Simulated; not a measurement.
**HfOs (Pm-3m): electronic heat capacity and spin susceptibility from the density of states**

Level of theory: DFT PBE, scalar-relativistic, plane waves, PAW.

Settings: cutoff 420 eV, Γ-centred mesh 14×14×14 on the computed 2-atom cell, Gaussian smearing of 0.10 eV; no spin polarisation.

Relaxed cell: Pm-3m, a = 3.261 Å, b = 3.261 Å, c = 3.261 Å, α = 90.00°, β = 90.00°, γ = 90.00°, 2 atoms in the primitive cell. Whether it is the stable form of this composition wasn't checked.

The density of states at the Fermi level is 0.297 states/eV in the cell of 2 atoms (1 formula unit; both spins, tetrahedra on a 21×21×21 mesh).

What Sommerfeld coefficient and Pauli susceptibility does this give?

Per formula unit N(E_F) = 0.297 states/eV. γ = (π²/3) k_B² N(E_F) N_A = 2.357 mJ/(mol K²) per state/eV, so γ = 0.7 mJ/(mol K²), a mole of formula units. χ_P = μ_B² N(E_F) N_A = 3.23×10⁻⁵ emu/mol per state/eV gives 1.0×10⁻⁵ emu/mol. This is the bare band result: a measured γ of the same phase is as a rule larger by a factor 1 + λ from phonons and spin fluctuations, the spin part of χ is larger by the Stoner factor, and a measured χ also holds orbital and core terms. N(E_F) at one energy is sensitive to the mesh where the density of states has sharp peaks.

Spin-orbit coupling is left out, which matters for the bands of heavy elements.

Cost: 1 run of about 0.96 core-minutes, on Intel Xeon Processor @ 2.50GHz (Skylake/Cascade Lake) (shared hosts).